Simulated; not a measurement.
CH4N2S: crystal against free molecules

Computed with DFT PBE+D3(BJ), scalar-relativistic, plane waves, PAW.

Cutoff 420 eV; k points 4×4×4 on the computed 32-atom cell (Γ-centred); Gaussian smearing, width 0.02 eV; no spin polarisation.

The relaxed primitive cell holds 4 CH4N2S (symmetry kept; residual pressure -0.01 GPa). Each molecule is also computed alone in a box with 9 Å or more between images, first as cut from the crystal, then relaxed.

```yaml
crystal:
  lattice:
    - [7.45575, 0.00000, 0.00000]
    - [0.00000, 8.57155, 0.00000]
    - [0.00000, 0.00000, 5.45421]
  atoms:
    - { symbol: H, position: [0.19919, 0.37949, 0.57013] }
    - { symbol: H, position: [0.30081, 0.62051, 0.07013] }
    - { symbol: H, position: [0.69919, 0.12051, 0.92987] }
    - { symbol: H, position: [0.80081, 0.87949, 0.42987] }
    - { symbol: H, position: [0.80081, 0.62051, 0.42987] }
    - { symbol: H, position: [0.69919, 0.37949, 0.92987] }
    - { symbol: H, position: [0.30081, 0.87949, 0.07013] }
    - { symbol: H, position: [0.19919, 0.12051, 0.57013] }
    - { symbol: H, position: [0.09007, 0.48980, 0.79931] }
    - { symbol: H, position: [0.40993, 0.51020, 0.29931] }
    - { symbol: H, position: [0.59007, 0.01020, 0.70069] }
    - { symbol: H, position: [0.90993, 0.98980, 0.20069] }
    - { symbol: H, position: [0.90993, 0.51020, 0.20069] }
    - { symbol: H, position: [0.59007, 0.48980, 0.70069] }
    - { symbol: H, position: [0.40993, 0.98980, 0.29931] }
    - { symbol: H, position: [0.09007, 0.01020, 0.79931] }
    - { symbol: C, position: [0.08471, 0.25000, 0.84235] }
    - { symbol: C, position: [0.41529, 0.75000, 0.34235] }
    - { symbol: C, position: [0.58471, 0.25000, 0.65765] }
    - { symbol: C, position: [0.91529, 0.75000, 0.15765] }
    - { symbol: S, position: [0.97448, 0.25000, 0.12010] }
    - { symbol: S, position: [0.52552, 0.75000, 0.62010] }
    - { symbol: S, position: [0.47448, 0.25000, 0.37990] }
    - { symbol: S, position: [0.02552, 0.75000, 0.87990] }
    - { symbol: N, position: [0.12976, 0.38348, 0.73161] }
    - { symbol: N, position: [0.37024, 0.61652, 0.23161] }
    - { symbol: N, position: [0.62976, 0.11652, 0.76839] }
    - { symbol: N, position: [0.87024, 0.88348, 0.26839] }
    - { symbol: N, position: [0.87024, 0.61652, 0.26839] }
    - { symbol: N, position: [0.62976, 0.38348, 0.76839] }
    - { symbol: N, position: [0.37024, 0.88348, 0.23161] }
    - { symbol: N, position: [0.12976, 0.11652, 0.73161] }
```

Question: What is the lattice energy?

Answer: -1.231 eV (-118.8 kJ/mol) a molecule against the relaxed free molecules, without zero-point or thermal terms. Free molecules keep the site symmetry that they have in the crystal, and one conformer stands for all of a formula. The molecules are strained by 0.117 eV each in the crystal, which takes 87.1 Å³ a molecule. The gap on the mesh is 3.42 eV in the crystal and 3.64 eV between the free molecule's highest filled and lowest empty level.

Cost: 3 runs of about 9.4 core-minutes in all, on Arm Neoverse V1 (shared hosts).